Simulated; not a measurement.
Runs of the program on Mg2Ge. The structure is cubic, space group Fm-3m (No. 225). The conventional cell has a = 6.378 Å, b = 6.378 Å, c = 6.378 Å, α = 90.00°, β = 90.00°, γ = 90.00°. Around Ge (site symmetry m-3m) lie 8 Mg at 2.76 Å. Mg (site symmetry -43m) is surrounded by 4 Ge at 2.76 Å.

| task | level | cutoff (eV) | points for each segment of the path | gap on the mesh (eV) | pressure (GPa) | V0 of scaled cells (Å³/atom) | B0 (GPa) |
| --- | --- | --- | --- | --- | --- | --- | --- |
| equation of state | PBEsol | 420 | - | - | - | 21.47 | 53 |
| equation of state | r2SCAN | 500 | - | - | - | (b) | 56 |
| band structure | PBEsol | 420 | 14 | (a) | -0.4 | - | - |
| band structure | LDA | 420 | 14 | 0.27 | -2.3 | - | - |
| equation of state | LDA | 420 | - | - | - | 20.69 | 57 |
| band structure | r2SCAN | 500 | 14 | 0.58 | -0.3 | - | - |

Alike in all rows: potentials or basis built-in PAW; no spin polarisation; cell as given; k mesh 7 × 7 × 7; smearing fermi-dirac 0.05 eV.

Estimate the missing entries.

(a) 0.22; (b) 21.50.

Caveats: the k mesh misses the band edges, so the gap on the mesh is wider than the one along the path (some runs); the PAW data sets come from PBE, with cores solved anew for the run's functional, which leaves a small shift of forces and pressure (some runs); the PAW data sets were made with another functional, which shifts forces and pressure a little (some runs).

A k mesh can miss the band edges, and the runs leave out spin-orbit coupling on Ge.

Runs at the PBE level aren't shown here.

Wall times with 3 atoms in the input: PBEsol band structure, 5.2 s; LDA band structure, 7.5 s; LDA equation of state, 11 s; PBEsol equation of state, 11 s; r2SCAN band structure, 17 s; r2SCAN equation of state, 30 s. They ran on 2 threads of Arm Neoverse N1. Each time covers all that its run computed. The hosts were shared, so the times are rough. The program was a development build.
